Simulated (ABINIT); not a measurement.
The system is BaO.

```xyz
2
Lattice="0.0000 2.7500 2.7500 2.7500 0.0000 2.7500 2.7500 2.7500 0.0000" Properties=species:S:1:pos:R:3 pbc="T T T"
Ba    0.0000    0.0000    0.0000
O     2.7500    2.7500    2.7500
```

Base run:

```yaml
Program: ABINIT 10.8.3 (patched build)
Functional: revPBE
Potentials_or_basis: JTH PAW PBE v2.0
Cutoff: 762 eV
k_mesh: 8 × 8 × 8
Occupations: fermi-dirac, width 0.05 eV
Spin: no spin polarisation
```

Its results: band gap on the k mesh 2.01 eV, direct; pressure 6.1 GPa.

**Question.** The run is repeated on the same cell with these changes: functional from revPBE to RPBE. What comes out?

**Answer.** Band gap on the k mesh 2.04 eV, direct; pressure 6.8 GPa.

Caveats: this set's barium file shifts pressures by 1.5 GPa and gaps by 0.1 eV against other sets; the PAW data sets were made with another functional, which shifts forces and pressure a little; spin-orbit coupling is left out, which moves the levels of the heavy elements.

A k mesh can miss the band edges.

Wall times with 2 atoms in the input: revPBE single point, 29 s; RPBE single point, 39 s. They ran on one thread of Intel Xeon Platinum 8488C (Sapphire Rapids). Launch command: `abinit run.abi > log 2>&1`. The times give a sense of scale, and aren't a controlled comparison. The hosts were shared with other jobs, which can slow a run.
